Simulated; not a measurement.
**Could AlPt3 exist in this structure?**

Plane-wave DFT with scalar-relativistic PAW potentials. The crystal relaxes under PBE to Pm-3m with a = 3.919 Å, 15.05 Å³/atom. No spin polarisation. Whether it is the stable form of this composition wasn't checked.

```
Al Pt
1.0
     3.91933    0.00000    0.00000
     0.00000    3.91933    0.00000
     0.00000    0.00000    3.91933
Al Pt
1 3
Cartesian
  0.0000 0.0000 0.0000
  0.0000 1.9597 1.9597
  1.9597 1.9597 0.0000
  1.9597 0.0000 1.9597
```

Task: Test it against the elements, against displacements at the zone centre and against strain.

Result:
- Energy over the elements: -0.678 eV/atom (PBE, standard states in the same functional, gases uncorrected)
- Optical modes at Γ: all 9 real, 103 to 221 cm⁻¹ (PBEsol, no gap at this level, so no LO-TO term)
- Least eigenvalue of the elastic tensor: 130 GPa (PBEsol, smearing 0.15 eV on a cell relaxed with it; where the run has no gap this value hangs on mesh and smearing)

It passes all three tests. So it is a local minimum against everything tried and bound against the elements. Modes at other wave vectors, other structures and decomposition into other compounds weren't tested here. The modes and the tensor belong to cells relaxed at their own level (14.56 Å³/atom for the tensor), not to the cell shown; modes and shear constants soften as a cell grows, so the larger cell shown may fail a test that the smaller one passes.

Spin-orbit coupling is left out, which matters for the bands of heavy elements.

Cost: 7 timed runs behind this took 0.42 s to 5.9 min of wall time each (median 4.2 s), on 1 to 4 threads of Arm Neoverse V1 (where recorded). Of these: PBE cell relaxation (4 atoms), 44 s on one thread; PBEsol elastic-constant run (4 atoms), 4 min on one thread; PBEsol phonon run, 5.9 min on one thread. The times give a sense of scale, and aren't a controlled comparison. Some hosts were shared with other jobs. The program was a development build.
